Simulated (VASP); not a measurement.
# LiBr: optical spectrum of independent particles, by functional and spin-orbit coupling

LiBr, Fm-3m (no. 225), 2 atoms in the cell.

| Functional | Spin-orbit coupling | ε at zero frequency, electronic | Refractive index at 633 nm | Refractive index at 1064 nm | Direct gap on the mesh (eV) |
|---|---|---|---|---|---|
| PBE | no | 3.72 | 1.97 | 1.94 | 4.95 |
| LDA | no | 3.87 | 2.02 | 1.98 | 4.66 |
| PBEsol | no | 3.81 | 2.00 | 1.97 | 4.77 |
| r2SCAN | no | 3.36 | 1.86 | 1.84 | 5.87 |
| RPBE | no | 3.62 | 1.94 | 1.92 | 5.18 |
| PBE | yes | 3.73 | 1.97 | 1.95 | 4.77 |

Limits: The pull between electron and hole is left out; the onset follows the functional's gap, which semilocal functionals usually make too small.

## Input of the first row

INCAR:
```
SYSTEM = LiBr
  ALGO = Normal
  CSHIFT = 0.1
  EDIFF = 1E-7
  ENCUT = 580
  GGA = PE
  ISMEAR = 0
  KPAR = 4
  LASPH = .True.
  LCHARG = .False.
  LOPTICS = .True.
  LWAVE = .True.
  NBANDS = 21
  NEDOS = 2000
  PREC = Accurate
  SIGMA = 0.02
```

KPOINTS:
```
k-points
0
Gamma
  10 10 10
```

POSCAR:
```
LiBr
1.0
    0.0000000000      2.7506500000      2.7506500000
    2.7506500000      0.0000000000      2.7506500000
    2.7506500000      2.7506500000      0.0000000000
Br Li
1 1
Direct
    0.5000000000      0.5000000000      0.5000000000
    0.0000000000      0.0000000000      0.0000000000
```

Commands:
```
cat potpaw_PBE.64/Br/POTCAR potpaw_PBE.64/Li_sv/POTCAR > POTCAR
mpirun -np 4 vasp_std > vasp.out
```

Changes of the last row against the first:
```
- NBANDS = 21
+ NBANDS = 42
+ LSORBIT = True
+ MAGMOM = 6*0
+ GGA_COMPAT = False
- mpirun -np 4 vasp_std > vasp.out
+ mpirun -np 4 vasp_ncl > vasp.out
```

VASP 6.6.1 took 7.9 s on 4 cores (Intel Xeon 6975P-C (Granite Rapids)), a shared host.
